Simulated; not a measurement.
## Magnetovolume behaviour of EuMg (Pm-3m)

The reference geometry is a structure from the Materials Project; nothing is relaxed.

Common settings: PBE, 8×8×8 k mesh, Fermi–Dirac smearing of 0.05 eV. PAW means the program on its default frozen-core files; LAPW is all-electron LAPW. Site moments are integrated in spheres about the atoms, whose radii differ between the methods.

The first input and its command:

```yaml
crystal:
  lattice:
    - [4.04133276, 0.0, 0.0]
    - [0.0, 4.04133276, 0.0]
    - [0.0, 0.0, 4.04133276]
  atoms:
    - { symbol: Eu, position: [0.5, 0.5, 0.5], spin: 7.0 }
    - { symbol: Mg, position: [0.0, 0.0, 0.0] }
magnetization:
  spin_polarized: true
kpoints:
  mp_grid: { grid: [8, 8, 8] }
scf:
  occupations: { method: fermi_dirac, width: 0.05 }
hamiltonian:
  xc: pbe
  pseudopotentials: { kind: paw }
output:
  forces: true
  stress: true
  eigenvalues: true
  populations: true
```

Command: `dft run input.yaml --threads 1 --pin off --max-ram 3072MiB --backend cpu --events-out ev --progress --plain --runs-dir out`

The input for «volume scaled by 0.85» by LAPW differs from it in these lines, output keys apart:

```diff
-    - [4.04133276, 0.0, 0.0]
-    - [0.0, 4.04133276, 0.0]
-    - [0.0, 0.0, 4.04133276]
+    - [3.8282261594, 0.0, 0.0]
+    - [0.0, 3.8282261594, 0.0]
+    - [0.0, 0.0, 3.8282261594]
-  pseudopotentials: { kind: paw }
+  pseudopotentials: { kind: all_electron, lapw: { basis_error: 0.001 } }
```

The cell shown is scaled evenly to other volumes, and every spin-polarised run starts from the same moments.

The search for lower states is left at its default.

```json
{"V/V₀": "0.72", "Å³/atom": "23.76", "M PAW (μB/cell)": "7.21", "M LAPW (μB/cell)": "–", "largest site moment, PAW (μB)": "6.79", "P PAW (GPa)": "12.6", "P LAPW (GPa)": "–", "F − F(unpolarised), PAW (meV/atom)": "-3373"}
{"V/V₀": "0.8", "Å³/atom": "26.40", "M PAW (μB/cell)": "7.23", "M LAPW (μB/cell)": "7.23", "largest site moment, PAW (μB)": "6.83", "P PAW (GPa)": "6.7", "P LAPW (GPa)": "6.8", "F − F(unpolarised), PAW (meV/atom)": "-3450"}
{"V/V₀": "0.85", "Å³/atom": "28.05", "M PAW (μB/cell)": "7.24", "M LAPW (μB/cell)": "7.24", "largest site moment, PAW (μB)": "6.85", "P PAW (GPa)": "4.1", "P LAPW (GPa)": "4.2", "F − F(unpolarised), PAW (meV/atom)": "-3488"}
{"V/V₀": "0.9", "Å³/atom": "29.70", "M PAW (μB/cell)": "7.23", "M LAPW (μB/cell)": "7.23", "largest site moment, PAW (μB)": "6.87", "P PAW (GPa)": "2.2", "P LAPW (GPa)": "2.2", "F − F(unpolarised), PAW (meV/atom)": "-3520"}
{"V/V₀": "0.95", "Å³/atom": "31.35", "M PAW (μB/cell)": "7.23", "M LAPW (μB/cell)": "–", "largest site moment, PAW (μB)": "6.88", "P PAW (GPa)": "0.6", "P LAPW (GPa)": "–", "F − F(unpolarised), PAW (meV/atom)": "-3548"}
{"V/V₀": "1", "Å³/atom": "33.00", "M PAW (μB/cell)": "7.24", "M LAPW (μB/cell)": "7.24", "largest site moment, PAW (μB)": "6.90", "P PAW (GPa)": "-0.5", "P LAPW (GPa)": "-0.5", "F − F(unpolarised), PAW (meV/atom)": "-3573"}
{"V/V₀": "1.05", "Å³/atom": "34.65", "M PAW (μB/cell)": "7.26", "M LAPW (μB/cell)": "7.26", "largest site moment, PAW (μB)": "6.92", "P PAW (GPa)": "-1.5", "P LAPW (GPa)": "-1.4", "F − F(unpolarised), PAW (meV/atom)": "?"}
{"V/V₀": "1.1", "Å³/atom": "36.30", "M PAW (μB/cell)": "7.29", "M LAPW (μB/cell)": "7.29", "largest site moment, PAW (μB)": "6.94", "P PAW (GPa)": "-2.2", "P LAPW (GPa)": "-2.1", "F − F(unpolarised), PAW (meV/atom)": "?"}
{"V/V₀": "1.18", "Å³/atom": "38.94", "M PAW (μB/cell)": "7.34", "M LAPW (μB/cell)": "–", "largest site moment, PAW (μB)": "6.98", "P PAW (GPa)": "-3.0", "P LAPW (GPa)": "–", "F − F(unpolarised), PAW (meV/atom)": "?"}
```

Question: What belongs in the row "1.18", column "F − F(unpolarised), PAW (meV/atom)"?

Answer: -3646.

Question: Fill in "F − F(unpolarised), PAW (meV/atom)" for the row "1.1".

Answer: -3616.

Question: Fill in "F − F(unpolarised), PAW (meV/atom)" for the row "1.05".

Answer: -3595.

The moments survive down to the smallest volume, V/V₀ = 0.72 at 13 GPa, where the largest is 6.79 μB.

Question: Fit a third-order Birch–Murnaghan equation to the PAW pressures of the magnetic runs between 0.85 and 1.11 V₀. What are the zero-pressure volume and bulk modulus?

Answer: V = 32.20 Å³/atom (0.976 V₀), B = 23 GPa, B′ = 3.9, with a worst miss of 0.00 GPa. Cell shape and inner coordinates are held, so these aren't the relaxed crystal's values unless symmetry fixes them.

Without U a semilocal functional puts the f levels too near the Fermi level, which can change moments and the order of magnetic states; site and cell moments are spin moments. Under strong compression frozen cores are worth checking against an all-electron run. Spin–orbit coupling is left out although heavy atoms are present. With open f shells a run can end in a state that isn't the lowest. The magnetic state is the one that this cell and start allow. It needn't be the compound's measured order, which may need a larger cell or be absent.

Timing: 24 timed runs behind this (inputs of 2 atoms) took 3 to 35 s of wall time each (median 14 s), on one thread of Arm Neoverse V1. The hosts were shared with other jobs. The program was a development build.
